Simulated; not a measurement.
# TiAl2O5: gradients and densities at the nuclei, part 2 of 3

Aim: the electric field gradients, contact densities and, where there is spin, contact fields at the nuclei of TiAl2O5, and how far they depend on positions and on the level of theory. The cell is a computed entry of the Materials Project. Planned: a single point, then r2SCAN, then a check of algorithm.

DFT, PBE, plane-wave PAW, default files, scalar-relativistic, as far as a step names no other. The steps go on from the part before.

### Step 3. Functional r2SCAN

input.yaml

```yaml
crystal:
  lattice:
    - [1.796194325, -4.671664295, 0.0]
    - [1.796194325, 4.671664295, 0.0]
    - [0.0, 0.0, 9.666436]
  atoms:
    - { symbol: Ti, position: [0.31546259, 0.68453741, 0.25] }
    - { symbol: Ti, position: [0.68453741, 0.31546259, 0.75] }
    - { symbol: Al, position: [0.35944055, 0.64055945, 0.94419466] }
    - { symbol: Al, position: [0.64055945, 0.35944055, 0.05580534] }
    - { symbol: Al, position: [0.35944055, 0.64055945, 0.55580534] }
    - { symbol: Al, position: [0.64055945, 0.35944055, 0.44419466] }
    - { symbol: O, position: [0.18749833, 0.81250167, 0.06625613] }
    - { symbol: O, position: [0.81250167, 0.18749833, 0.93374387] }
    - { symbol: O, position: [0.81250167, 0.18749833, 0.56625613] }
    - { symbol: O, position: [0.18749833, 0.81250167, 0.43374387] }
    - { symbol: O, position: [0.45563447, 0.54436553, 0.11670872] }
    - { symbol: O, position: [0.54436553, 0.45563447, 0.88329128] }
    - { symbol: O, position: [0.73477262, 0.26522738, 0.25] }
    - { symbol: O, position: [0.26522738, 0.73477262, 0.75] }
    - { symbol: O, position: [0.45563447, 0.54436553, 0.38329128] }
    - { symbol: O, position: [0.54436553, 0.45563447, 0.61670872] }
kpoints:
  mp_grid: { grid: [6, 6, 2] }
scf:
  occupations: { method: fermi_dirac, width: 0.02 }
hamiltonian:
  xc: r2scan
  pseudopotentials: { kind: paw }
output:
  forces: true
  stress: true
  populations: true
  efg:
    quadrupole_moments_barn: { Ti: 0.247, Al: 0.1466, O: -0.02558 }
    contact_densities: true
```

Started as:

```console
$ dft run input.yaml --threads 1 --pin off --max-ram 2560MiB --backend cpu --events-out ev --progress --plain --runs-dir out
```

The program printed:

```text
Warning: RAYON_NUM_THREADS=1 ignored (pool sized by the plan → 1); use --threads N
Engine: dft, x86_64-unknown-linux-gnu
Pseudopotentials: kind: paw
Pseudopotential: Ti, paw, valence charge 12, recommended cutoff 500 eV (meta_gga), Ti.paw
Pseudopotential: Al, paw, valence charge 3, recommended cutoff 500 eV (meta_gga), Al.paw
Pseudopotential: O, paw, valence charge 6, recommended cutoff 500 eV (meta_gga), O.paw
Functional definition: r2SCAN
  parameter k0 = 0.174
  parameter k1 = 0.065
  parameter a1 = 4.9479
  exchange = r2scan_x(k0 = k0, k1 = k1, a1 = a1)
  correlation = r2scan_c
Crystal: 16 atoms, lattice volume = 162.226 Å³
Basis set: ecut = 500 eV, 4121 PW (Γ), exchange–correlation on 160×160×288 points (64 copies of the dense FFT grid, shifted against one another)
Bands: 64, of which v1, the nominal top of the filled ones, is band 48 counted from 1 (47 counted from 0)
Symmetry: 8 space group operations
Space group: Cmcm (ITA 63), of the structure as read, at distance tolerance 5.5e-5 Å
k-points: 26 of 72
Non-local potential: Ti, projectors of the file, l = 0: 3, l = 1: 2, l = 2: 3, l = 3: 1
Non-local potential: Al, projectors of the file, l = 0: 2, l = 1: 2, l = 2: 1
Non-local potential: O, projectors of the file, l = 0: 2, l = 1: 2, l = 2: 1
PAW form: soft (Blöchl's): semilocal exchange-correlation on the pseudo side does not see the compensation charge
PAW frozen core: Ti, regenerated for the run's functional (the file was generated under x = pbe(κ = 0.804, μ = 0.2195149727645171), c = pbe(β = 0.06672455060314922))
PAW frozen core: Al, regenerated for the run's functional (the file was generated under x = pbe(κ = 0.804, μ = 0.2195149727645171), c = pbe(β = 0.06672455060314922))
PAW frozen core: O, regenerated for the run's functional (the file was generated under x = pbe(κ = 0.804, μ = 0.2195149727645171), c = pbe(β = 0.06672455060314922))
PAW one-centre angular grid: Ti, 590 points (default); XC on 160 Gauss nodes
PAW one-centre angular grid: Al, 302 points (default); XC on 160 Gauss nodes
PAW one-centre angular grid: O, 302 points (default); XC on 160 Gauss nodes
Initial density: superposition of atomic densities (neutral atoms: chi_scale 0, normalization atom), corrected by the library's trained network
Initial wavefunctions: pseudopotential atomic-orbital guess
Functional: x = r2scan, c = r2scan; τ floored in thin density (d = 2e-4 eV/Å³)
SCF iter   1: F=—  HF=-12882.381284 eV  |F-HF|=—  |Δ(HF+E_count)|=         —  Δρ=1.78e-2  dr2=6.62e-1  dr2_τ=1.04e0  ethr=1.77e-3  ⟨swp⟩=6.5  Hψ=7148  notcnv=0  defer=35
preconditioner: auto → Resta (q_TF=auto, 2.500 Å⁻¹)  ε∞=4.5  [insulator: Δε(μ)=3.917 eV  Ē_g=14.022 eV  σ=0.020 eV  W_gap=1.00  n_scr=40 (ndim 8)  ℏωp=26.1 eV  f_vac=0.053  D(μ)=0.00/eV (n_scr^D=0)  ε∞_Penn≈4.5]
SCF iter   2: F=—  HF=-12882.934736 eV  |F-HF|=—  |Δ(HF+E_count)|=   5.53e-1  Δρ=8.88e-3  dr2=7.19e-2  dr2_τ=2.76e-2  ethr=6.90e-4  ⟨swp⟩=2.7  Hψ=3318  notcnv=0  defer=256
SCF iter   3: F=—  HF=-12882.929597 eV  |F-HF|=—  |Δ(HF+E_count)|=   5.14e-3  Δρ=4.01e-3  dr2=1.42e-2  dr2_τ=1.30e-3  ethr=7.49e-5  ⟨swp⟩=2.2  Hψ=2378  notcnv=0  defer=256
SCF iter   4: F=—  HF=-12882.929734 eV  |F-HF|=—  |Δ(HF+E_count)|=   1.37e-4  Δρ=1.54e-3  dr2=2.79e-3  dr2_τ=5.03e-4  ethr=1.48e-5  ⟨swp⟩=2.2  Hψ=2393  notcnv=0  defer=256
SCF iter   5: F=—  HF=-12882.929263 eV  |F-HF|=—  |Δ(HF+E_count)|=   4.71e-4  Δρ=3.21e-4  dr2=1.45e-4  dr2_τ=1.28e-5  ethr=2.90e-6  ⟨swp⟩=2.0  Hψ=2298  notcnv=0  defer=256
SCF iter   6: F=—  HF=-12882.929259 eV  |F-HF|=—  |Δ(HF+E_count)|=   4.02e-6  Δρ=1.62e-4  dr2=4.35e-5  dr2_τ=4.20e-6  ethr=1.51e-7  ⟨swp⟩=2.0  Hψ=2437  notcnv=0  defer=256
SCF iter   7: F=—  HF=-12882.929182 eV  |F-HF|=—  |Δ(HF+E_count)|=   7.70e-5  Δρ=6.62e-5  dr2=8.95e-6  dr2_τ=2.14e-7  ethr=4.53e-8  ⟨swp⟩=2.3  Hψ=2260  notcnv=0  defer=256
SCF iter   8: F=—  HF=-12882.929181 eV  |F-HF|=—  |Δ(HF+E_count)|=   1.42e-6  Δρ=1.85e-5  dr2=5.03e-7  dr2_τ=6.14e-8  ethr=9.32e-9  ⟨swp⟩=2.0  Hψ=2358  notcnv=0  defer=256
SCF iter   9: F=-12882.929180 eV  HF=-12882.929180 eV  |F-HF|=2.78e-8  |Δ(HF+E_count)|=   8.60e-8  Δρ=5.36e-6  dr2=5.54e-8  dr2_τ=2.20e-9  ethr=1.04e-10  ⟨swp⟩=12.8  Hψ=7972  notcnv=0
SCF 1 converged in 9 iterations: F = -12882.929180 eV  dr2 = 5.54e-8
SCF converged after 9 iterations
Free energy (F): -12882.929180 eV
Harris-Foulkes:  -12882.929180 eV  (|F-HF|=2.78e-8)
Internal energy: -12882.929180 eV  (E = F + TS)
E sigma→0 (E₀):  -12882.929180 eV
Fermi energy:    8.267325 eV
--- Per-component energies (eV) ---
  E_band       = -538.044963
  E_kinetic    = 2444.105869
  E_local      = -6135.374543  (includes V_loc(G=0)·N_el)
  E_nonlocal   = 511.135914
  E_hartree    = 2380.139971
  E_xc         = -1082.957751
  E_vxc        = -1471.392438  (∫ρ·V_xc dr)
  E_paw        = -5604.956150  (= ΣΔE_a)
  E_vpaw       = -740.365602  (= ΣTr[D̂ρ^β])
  E_aug_tail   = 0.010607  (compensation charges beyond the density's cutoff)
  E_vtau       = 93.551870  (kinetic-family band-sum trace: ∫τ·v_τ [+ j·A + Jᵃ·Aᵃ] dr)
  E_ewald      = -5393.966343
  E_core_change = -1.066756  (= ΣΔE_core)
  E_smearing   = -0.000000  (= −TS)
  E_closure    = 0.000000  (closes the sum)
  Σ components = -12882.929180   (vs F -12882.929180, Δ=0.00e0)
--- Forces (eV/Å), atoms counted from 1 ---
  atom   1  Ti    -0.00000000    -0.11402617     0.00000000
  atom   2  Ti     0.00000000     0.11402617     0.00000000
  atom   3  Al     0.00000000    -0.01998181     0.01360382
  atom   4  Al    -0.00000000     0.01998181    -0.01360382
  atom   5  Al     0.00000000    -0.01998181    -0.01360382
  atom   6  Al    -0.00000000     0.01998181     0.01360382
  atom   7  O      0.00000000    -0.01646531     0.03730959
  atom   8  O     -0.00000000     0.01646531    -0.03730959
  atom   9  O     -0.00000000     0.01646531     0.03730959
  atom  10  O      0.00000000    -0.01646531    -0.03730959
  atom  11  O     -0.00000000     0.12906840     0.14685845
  atom  12  O      0.00000000    -0.12906840    -0.14685845
  atom  13  O      0.00000000    -0.07893577     0.00000000
  atom  14  O     -0.00000000     0.07893577     0.00000000
  atom  15  O     -0.00000000     0.12906840    -0.14685845
  atom  16  O      0.00000000    -0.12906840     0.14685845
  max |Σ_I F_I| component: 2.78e-17 eV/Å
--- Stress (GPa, compression-positive) ---
        0.115912      -0.000000       0.000000
       -0.000000      -0.128115      -0.000000
        0.000000      -0.000000      -0.122868
  P = ⅓ Tr σ = -0.0450 GPa (-0.450 kbar)
--- PAW observables at the nuclei: V_zz in 10²¹ V/m², potentials from the cell's mean, atoms counted from 1 ---
  atom   1  Ti V_zz =    +1.960391   η = 0.4703   by run symmetry: allowed   C_q = +11.7083 MHz
            electrostatic potential = -2525.056683 V   contact ρ = 56730.523448 e/Å³
  atom   2  Ti V_zz =    +1.960391   η = 0.4703   by run symmetry: allowed   C_q = +11.7083 MHz
            electrostatic potential = -2525.056683 V   contact ρ = 56730.523448 e/Å³
  atom   3  Al V_zz =    +1.857819   η = 0.6620   by run symmetry: allowed   C_q = +6.5855 MHz
            electrostatic potential = -1229.258562 V   contact ρ = 10060.403981 e/Å³
  atom   4  Al V_zz =    +1.857819   η = 0.6620   by run symmetry: allowed   C_q = +6.5855 MHz
            electrostatic potential = -1229.258562 V   contact ρ = 10060.403981 e/Å³
  atom   5  Al V_zz =    +1.857819   η = 0.6620   by run symmetry: allowed   C_q = +6.5855 MHz
            electrostatic potential = -1229.258562 V   contact ρ = 10060.403981 e/Å³
  atom   6  Al V_zz =    +1.857819   η = 0.6620   by run symmetry: allowed   C_q = +6.5855 MHz
            electrostatic potential = -1229.258562 V   contact ρ = 10060.403981 e/Å³
  atom   7  O  V_zz =    +1.872171   η = 0.3930   by run symmetry: allowed   C_q = -1.1580 MHz
            electrostatic potential = -624.018995 V   contact ρ = 2149.799794 e/Å³
  atom   8  O  V_zz =    +1.872171   η = 0.3930   by run symmetry: allowed   C_q = -1.1580 MHz
            electrostatic potential = -624.018995 V   contact ρ = 2149.799794 e/Å³
  atom   9  O  V_zz =    +1.872171   η = 0.3930   by run symmetry: allowed   C_q = -1.1580 MHz
            electrostatic potential = -624.018995 V   contact ρ = 2149.799794 e/Å³
  atom  10  O  V_zz =    +1.872171   η = 0.3930   by run symmetry: allowed   C_q = -1.1580 MHz
            electrostatic potential = -624.018995 V   contact ρ = 2149.799794 e/Å³
  atom  11  O  V_zz =    +1.582969   η = 0.2385   by run symmetry: allowed   C_q = -0.9791 MHz
            electrostatic potential = -623.941466 V   contact ρ = 2150.899949 e/Å³
  atom  12  O  V_zz =    +1.582969   η = 0.2385   by run symmetry: allowed   C_q = -0.9791 MHz
            electrostatic potential = -623.941466 V   contact ρ = 2150.899949 e/Å³
  atom  13  O  V_zz =    -2.120312   η = 0.6784   by run symmetry: allowed   C_q = +1.3115 MHz
            electrostatic potential = -623.096830 V   contact ρ = 2151.238575 e/Å³
  atom  14  O  V_zz =    -2.120312   η = 0.6784   by run symmetry: allowed   C_q = +1.3115 MHz
            electrostatic potential = -623.096830 V   contact ρ = 2151.238575 e/Å³
  atom  15  O  V_zz =    +1.582969   η = 0.2385   by run symmetry: allowed   C_q = -0.9791 MHz
            electrostatic potential = -623.941466 V   contact ρ = 2150.899949 e/Å³
  atom  16  O  V_zz =    +1.582969   η = 0.2385   by run symmetry: allowed   C_q = -0.9791 MHz
            electrostatic potential = -623.941466 V   contact ρ = 2150.899949 e/Å³
--- Band table (eV; the first three rows and the last of 26) ---
  k-point 0: bands = ["-51.9497", "-51.9497", "-27.2213", "-27.2182", "-27.1826", "-27.1824", "-27.1170", "-27.1169", "-13.1471", "-12.5310", "-12.2300", "-11.5633", "-11.2257", "-11.0590", "-10.9062", "-10.8194", "-10.6539", "-10.4592", "0.9415", "1.3953", "1.4334", "1.5066", "1.5462", "1.8352", "1.9010", "1.9357", "2.2631", "2.8400", "3.0569", "3.0969", "3.6579", "3.6766", "3.8126", "4.3590", "4.4278", "4.5787", "4.6047", "4.9554", "5.0009", "5.0262", "5.2477", "5.2522", "5.5430", "5.5652", "5.6175", "6.0913", "6.2184", "6.5551", "10.2341", "10.2359", "10.3552", "10.5579", "11.9981", "12.1276", "12.3776", "12.4740", "13.0918", "13.4148", "13.4573", "15.6939", "16.0327", "16.6080", "17.8181", "18.3038"]
  k-point 1: bands = ["-51.9497", "-51.9497", "-27.2197", "-27.2197", "-27.1825", "-27.1825", "-27.1169", "-27.1169", "-12.9408", "-12.9408", "-11.7768", "-11.7768", "-11.2043", "-11.2043", "-10.8165", "-10.8165", "-10.5598", "-10.5598", "1.1232", "1.1232", "1.5826", "1.5826", "1.5827", "1.5827", "2.1643", "2.1643", "2.3414", "2.3414", "2.8602", "2.8602", "3.6226", "3.6226", "4.4319", "4.4319", "4.4804", "4.4804", "4.6648", "4.6648", "5.0666", "5.0666", "5.4560", "5.4560", "5.5591", "5.5591", "5.7916", "5.7916", "6.2196", "6.2196", "10.2354", "10.2354", "10.4585", "10.4585", "12.0630", "12.0630", "12.3900", "12.3900", "13.3126", "13.3126", "14.2255", "14.2255", "17.0636", "17.0636", "17.5908", "17.5908"]
  k-point 2: bands = ["-51.9486", "-51.9485", "-27.2195", "-27.2168", "-27.1843", "-27.1840", "-27.1445", "-27.1444", "-12.9697", "-12.3864", "-12.0919", "-11.5141", "-11.2666", "-11.1078", "-10.9293", "-10.8558", "-10.6472", "-10.5206", "0.6586", "0.6613", "1.4142", "1.5990", "1.6054", "1.8402", "1.9821", "2.1518", "2.2017", "2.9604", "3.0115", "3.2099", "3.3158", "3.6636", "4.0164", "4.1707", "4.3138", "4.5308", "4.5691", "4.6553", "5.0185", "5.2539", "5.2752", "5.4423", "5.5658", "5.8270", "5.8441", "5.9509", "5.9737", "6.4067", "10.2718", "10.3851", "10.4081", "10.5473", "11.3396", "11.4989", "12.5298", "12.6799", "13.0585", "13.4628", "14.0456", "15.8716", "16.4827", "16.9284", "18.0350", "18.6124"]
  k-point 25: bands = ["-51.9497", "-51.9497", "-27.2192", "-27.2192", "-27.1845", "-27.1845", "-27.1170", "-27.1170", "-12.5963", "-12.5963", "-11.8678", "-11.8678", "-11.5536", "-11.5536", "-10.8677", "-10.8677", "-10.5285", "-10.5285", "1.4680", "1.4680", "1.5696", "1.5696", "1.9440", "1.9440", "2.3696", "2.3696", "2.7738", "2.7738", "2.8808", "2.8808", "3.3955", "3.3955", "3.8858", "3.8858", "4.4703", "4.4703", "4.4752", "4.4752", "5.2556", "5.2556", "5.3237", "5.3237", "5.5217", "5.5217", "5.5468", "5.5468", "5.9549", "5.9549", "10.0808", "10.0808", "10.5650", "10.5650", "12.1113", "12.1113", "12.4934", "12.4934", "13.1115", "13.1115", "16.1232", "16.1232", "16.2341", "16.2341", "17.9432", "17.9432"]
--- Löwdin populations: 16 sites ---
  site symbol       q [e]
     0     Ti     10.4590
     1     Ti     10.4590
     2     Al      1.6911
     3     Al      1.6911
     4     Al      1.6911
     5     Al      1.6911
     6      O      6.8496
     7      O      6.8496
     8      O      6.8496
     9      O      6.8496
    10      O      6.7259
    11      O      6.7259
    12      O      6.7090
    13      O      6.7090
    14      O      6.7259
    15      O      6.7259
  spilling = 0.006225 (of n_electrons = 96.000000)
```

Wall time 39 s (1 thread of AMD EPYC 7R43 (Zen 3), shared host); peak memory 1.1 GiB.

State: gap on the mesh 3.43 eV, largest force 0.196 eV/Å, pressure 0.0 GPa.

Beside the values of step 2 (V_zz in 10²¹ V/m²):

```csv
site,atoms,"V_zz, PBE","V_zz, r2SCAN","η, PBE","η, r2SCAN"
Ti,"1, 2",2.00,1.96,0.51,0.47
Al,"3, 4, 5, …",1.89,1.86,0.63,0.66
O7,"7, 8, 9, …",2.03,1.87,0.31,0.39
O11,"11, 12, 15, …",1.51,1.58,0.08,0.24
O13,"13, 14",-2.25,-2.12,0.57,0.68
```

The sizes of the gradients above 0.15 moved by 5 % in the median, 8 % at the site that moves most (small gradients counted from 0.15; O7, 2.03 to 1.87). The cutoff follows the datasets, from 420 to 500 eV.

[end of part 2 of 3]
